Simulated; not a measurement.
**Ca6HfO8 — quadrupolar parameters**

The cell is a Materials Project structure (computed, not necessarily an observed phase), taken as it stands.

```cif
data_Ca6HfO8
_symmetry_space_group_name_H-M 'Fm-3m'
_symmetry_Int_Tables_number 225
_cell_length_a 9.5426
_cell_length_b 9.5426
_cell_length_c 9.5426
_cell_angle_alpha 90.000
_cell_angle_beta 90.000
_cell_angle_gamma 90.000
loop_
_atom_site_label
_atom_site_type_symbol
_atom_site_symmetry_multiplicity
_atom_site_Wyckoff_symbol
_atom_site_fract_x
_atom_site_fract_y
_atom_site_fract_z
Ca Ca 24 d 0.0000 0.2500 0.2500
Hf Hf 4 a 0.0000 0.0000 0.0000
O8 O 24 e 0.2193 0.5000 0.5000
O9 O 8 c 0.2500 0.2500 0.2500
```

One atom of each set is listed; the run and its k-mesh use a cell of 15 atoms with edges of 6.75, 6.75, 6.75 Å.

Computed with an electronic-structure code: DFT, PBE, plane waves and PAW (field gradients read without the response of the frozen cores, which leaves them typically 4 to 6 % off), scalar-relativistic, 420 eV cutoff, Γ-centred 4×4×4 k-points, Fermi–Dirac smearing 0.02 eV.

Conventions: |V_zz| ≥ |V_yy| ≥ |V_xx|, η = (V_xx − V_yy)/V_zz, C_Q = eQV_zz/h. ν_Q = 3|C_Q|/[2I(2I − 1)].

⁴³Ca: I = 7/2, Q = -40.80 mb; ¹⁷⁷Hf: I = 7/2, Q = 3365 mb; 17O: I = 5/2, Q = -25.58 mb. Quadrupole moments are those of Pyykkö's year-2017 table.

Problem. Give the quadrupolar parameters of the distinct sites.

Solution. 

```
site  atoms                     first shell  C_Q (MHz)     η  ν_Q (MHz)
  Ca      6              6 O at 2.39–2.40 Å      -2.25  0.61      0.161
  Hf      1                   6 O at 2.09 Å          0     –          0
  O8      6  1 Hf at 2.09 Å, 4 Ca at 2.40 Å      0.524  0.00      0.079
  O9      2                  6 Ca at 2.39 Å          0     –          0
```

An axis of threefold or higher order runs through O8, so V_zz lies along it and η is zero. Hf and O9 sit on a cubic site, where every gradient vanishes.

The largest force is 0.4 eV/Å, so the atoms aren't at the calculated equilibrium and relaxing them would move these values. Without spin–orbit coupling the gradients at and beside Hf can be off by some per cent, at some sites by more.

Cost: the run behind this (15 atoms in its input) took 13 s of wall time on one thread of Intel Xeon Platinum 8259CL (Skylake/Cascade Lake), with a peak memory of 0.59 GiB. The command was `dft run input.yaml --threads 1 --pin off --max-ram 3072MiB --backend cpu --events-out ev --progress --plain --runs-dir out`. The host was shared with other jobs. The program was a development build.
